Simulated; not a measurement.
## Bands of RhO$_{2}$

```
Rh O
1.0
     4.48900    0.00000    0.00000
     0.00000    4.48900    0.00000
     0.00000    0.00000    3.09000
Rh O
2 4
Direct
  0.00000 0.00000 0.00000
  0.50000 0.50000 0.50000
  0.30700 0.30700 0.00000
  0.19300 0.80700 0.50000
  0.69300 0.69300 0.00000
  0.80700 0.19300 0.50000
```

Atoms are numbered in the order listed.

The geometry is COD entry 1538934, unchecked; take it as a test cell.

Computed with DFT, PBE, all-electron LAPW, scalar-relativistic.

Settings: a Γ-centred 6×6×9 k mesh, Fermi–Dirac smearing of 0.03 eV, basis error target 0.5 meV/atom, no spin polarisation.

Points in fractions of the reciprocal vectors of this cell: Γ (0, 0, 0), X (0, 0.5, 0), M (0.5, 0.5, 0), Z (0, 0, 0.5), R (0, 0.5, 0.5), A (0.5, 0.5, 0.5). The path joins them by straight lines in the order Γ–X–M–Γ–Z–R–A–Z–X; legs that retrace an earlier one aren't tabulated. Energies are in eV from the Fermi level.

Task: List the levels at Γ between -5 and 5 eV.

Result: -4.19, -4.11 (×2), -2.65, -2.59, -2.41, -2.39 (×2), -2.06 (×2), -1.82, -1.44, 0.31, 0.87, 3.58 (×2), 4.85.

Task: List the levels at R between -5 and 5 eV.

Result: -4.56 (×2), -4.24 (×2), -2.61 (×2), -2.55 (×2), -1.80 (×2), 0.42 (×2), 0.73 (×2), 4.06 (×2).

Task: List the levels at Z between -5 and 5 eV.

Result: -4.79 (×2), -3.21 (×2), -1.84 (×2), -0.70 (×2), 0.26 (×2), 2.03 (×2), 2.21 (×2).

Task: What is the band gap?

Result: none: bands cross the Fermi level, a metal.

Time and hardware: the run behind this (6 atoms in its input) took 74 s on 2 threads (processor not recorded). The program was a development build.
